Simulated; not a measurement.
LuSb:

```
Lu Sb
1.0
     0.00000    3.03933    3.03933
     3.03933    0.00000    3.03933
     3.03933    3.03933    0.00000
Lu Sb
1 1
Direct
  0.00000 0.00000 0.00000
  0.50000 0.50000 0.50000
```

The cell is a database's computed one.

Base run:

* Program: an electronic-structure code
* Functional: PBEsol
* Potentials or basis: built-in PAW
* Cutoff: 420 eV
* Density cutoff: 1680 eV
* k mesh: 8 × 8 × 8
* Occupations: fermi-dirac, width 0.05 eV
* Spin: no spin polarisation

Its results: band gap on the k mesh none (metal or under the smearing width); pressure -2.5 GPa.

Question: After a change of settings the same cell gave: band gap on the k mesh none (metal or under the smearing width); pressure 3.7 GPa. Which change was it?
A. spin from no spin polarisation to spin-orbit coupling, no magnetisation; potential files from those of the base run to others of the same set
B. functional from PBEsol to r2SCAN; cutoff from 420 eV to 500 eV; density cutoff from 1680 eV to 2000 eV
C. functional from PBEsol to BLYP
D. k mesh from 8 × 8 × 8 to 6 × 6 × 6; spin from no spin polarisation to spin-orbit coupling, no magnetisation; potential files from those of the base run to others of the same set

Answer: C.

BLYP binds less tightly than PBEsol, so the same cell stands under more pressure.

Caveats: the PAW data sets come from PBE, with cores solved anew for the run's functional, which leaves a small shift of forces and pressure; the potentials were made for another functional, which shifts forces and pressure (some runs).

Not every run made on this cell is shown here.

Cost: 10 timed runs behind this (inputs of 2 atoms) needed 2.4 to 98 s of wall time each (median 16 s), on 1 to 2 threads of various AMD EPYC, Arm Neoverse and Intel Xeon processors. Among them: PBEsol band structure, 2.4 s on 2 threads; PBEsol band structure with spin-orbit coupling (2 runs), 26 to 67 s each on 2 threads. The times give a sense of scale, and aren't a controlled comparison. The hosts were shared with other jobs. The program was a development build.
